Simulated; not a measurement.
**Ionic part of the dielectric constant of CaC2 at 22 GPa, mode by mode**

The calculation used DFT PBEsol, scalar-relativistic, plane waves, PAW. Plane waves to 420 eV; Γ-centred k mesh 9×9×9; fixed occupations. No spin polarisation. Phonons by linear response, acoustic sum rule imposed.

The structure is trigonal, space group R-3m (No. 166). Conventional cell: a = 3.550 Å, b = 3.550 Å, c = 10.779 Å, α = 90.00°, β = 90.00°, γ = 120.00°. Ca (site symmetry -3m) is surrounded by 6 C at 2.36 Å. C (site symmetry 3m) has 1 C at 1.24 Å as nearest neighbours.

Other phases may be more stable at this pressure.

The primitive cell has V = 39.21 Å³ and ε∞,zz = 5.590. Each polar mode adds Δε = (4.92064×10⁷/V)·S/ν² along z, with S its oscillator strength in e²/amu, ν in cm⁻¹ and V in Å³.

Problem. From these modes, find each Δε and ε0,zz.
```csv
ν (cm⁻¹),S_zz (e²/amu)
321.1,0.3661
```

Solution.
| ν (cm⁻¹) | Δε |
| --- | --- |
| 321.1 | 4.46 |

The sum is 4.455, so ε0,zz = 10.05; the run's tensor has 10.05.

Problem. Where do the longitudinal modes lie for a wave vector along z?

Solution. At 430 cm⁻¹. The Lyddane–Sachs–Teller product Π(ν_LO/ν_TO)² = 1.80 matches ε0/ε∞ = 1.80.

Whether CaC2 exists in this form wasn't checked.

The PBEsol phonon run behind this took 85 s (wall time) on one thread (processor not recorded). The program was a development build.
